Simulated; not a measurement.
**Ga2Se3: the band gap up the ladder of functionals**

One table from this session's results is given with a row withheld; the runs are named, their logs left out.

Code: an electronic-structure code. PAW datasets, plane waves. No spin polarisation and no zero-point or thermal motion.

**The cell**

The cell was relaxed beforehand with r2SCAN.

It is monoclinic, Cc (No. 9); conventional cell a = 6.723 Å, b = 11.815 Å, c = 6.693 Å, β = 108.6°, 25.19 Å³ an atom. Ga has 4 Se at 2.35–2.47 Å; Ga has 4 Se at 2.34–2.46 Å; Se has 3 Ga at 2.46 Å; Se has 2 Ga at 2.34–2.35 Å; Se has 3 Ga at 2.45–2.47 Å.

As a file:

```
Ga Se
1.0
     3.36165   -5.90753    0.00106
     3.36165    5.90753    0.00106
    -2.14052    0.00000    6.34122
Ga Se
4 6
Direct
  0.72013 0.21714 0.49533
  0.21714 0.72013 0.99533
  0.41551 0.58551 0.49882
  0.58551 0.41551 0.99882
  0.25984 0.41650 0.11372
  0.41650 0.25984 0.61372
  0.78172 0.95158 0.63568
  0.95158 0.78172 0.13568
  0.09899 0.61262 0.60886
  0.61262 0.09899 0.10886
```

Set-up of the first run:

input.yaml

```yaml
crystal:
  lattice:
    - [3.3616478739, -5.9075322547, 0.0010562289]
    - [3.3616478739, 5.9075322547, 0.0010562289]
    - [-2.140521015, 0.0, 6.3412175935]
  atoms:
    - { symbol: Ga, position: [0.7201332614, 0.2171374543, 0.4953312357] }
    - { symbol: Ga, position: [0.2171374543, 0.7201332614, 0.9953312357] }
    - { symbol: Ga, position: [0.415511177, 0.5855072569, 0.4988176758] }
    - { symbol: Ga, position: [0.5855072569, 0.415511177, 0.9988176758] }
    - { symbol: Se, position: [0.2598400192, 0.4165013296, 0.1137243316] }
    - { symbol: Se, position: [0.4165013296, 0.2598400192, 0.6137243316] }
    - { symbol: Se, position: [0.7817239341, 0.9515772209, 0.6356807555] }
    - { symbol: Se, position: [0.9515772209, 0.7817239341, 0.1356807555] }
    - { symbol: Se, position: [0.0989937397, 0.6126187869, 0.6088639914] }
    - { symbol: Se, position: [0.6126187869, 0.0989937397, 0.1088639914] }
kpoints:
  mp_grid: { grid: [4, 4, 4] }
  band_path:
    path:
      - [[0.0, 0.0, 0.0], [-0.5, 0.5, -3.849330142417e-34], [-0.5, 0.5, -0.5], [2.823543941995e-21, 2.823543941995e-21, -0.5], [0.0, 0.0, 0.0]]
      - [[1.047766765599e-17, 0.5, -0.5], [0.0, 0.0, 0.0], [1.69838204648e-17, 0.5, -1.489330381055e-17]]
    npoints: 10
hamiltonian:
  xc: pbe
scf:
  occupations: { method: fermi_dirac, width: 0.02 }
  n_extra_bands: 6
output:
  forces: true
  stress: true
  eigenvalues: true
```

Started as:

```
$ dft run input.yaml --threads 2 --pin off --max-ram 29491MiB --backend cpu --events-out ev --progress --plain --runs-dir out
```

Among the steps run: PBE band path; Single point with r2SCAN; HSE06 at the same geometry; PBE+SOC; PBE0; LDA; Single point with DDH-PBE0; LC-ωPBE at the same geometry.

One table of the session follows, with a row left open; its other results are not shown here.

| level | gap (eV) |
| --- | --- |
| PBE | 1.18 |
| r2SCAN | ? |
| HSE06 | 2.11 |
| PBE+SOC | 1.13 |
| PBE0 | 2.77 |
| LDA | 0.97 |
| DDH-PBE0 | 1.96 |
| LC-ωPBE | 6.75 |

**Question.** Estimate the row for r2SCAN.

**Answer.** gap (eV): 1.62. In the column «gap (eV)» it lies between PBE (1.18) and DDH-PBE0 (1.96).

Meshes: PBE 4×4×4, r2SCAN 4×4×4, HSE06 4×4×2, PBE+SOC 4×4×4, PBE0 4×4×2, LDA 4×4×4, DDH-PBE0 4×4×2, LC-ωPBE 4×4×2.

The gap runs from 0.97 eV (LDA) to 6.75 eV (LC-ωPBE). PBE reaches 56 % of the HSE06 value, and r2SCAN 77 %. PBE0 lies 0.65 eV above HSE06, which differs from it by screening the long-range exchange.

Caveats from the session: Warnings in the runs' records: stress scf threshold loose, stress exchange threshold loose.

Time and hardware: 8 timed runs behind this (inputs of 10 atoms) needed 27 s to 4.1 min of wall time each (median 75 s), on 2 threads of AMD EPYC 7R13 (Zen 3), plus one NVIDIA H100 GPU for 5 of the runs. Of these: LDA single point, 29 s on 2 threads; PBE band structure, 50 s on 2 threads; r2SCAN single point, 52 s on 2 threads; LC-wPBE single point, 98 s on one NVIDIA H100 GPU, with 2 threads; HSE06 single point, 2.7 min on one NVIDIA H100 GPU, with 2 threads; PBE0 single point, 2.9 min on one NVIDIA H100 GPU, with 2 threads. The times give a sense of scale, and aren't a controlled comparison. The hosts were shared, and the program was a development build.
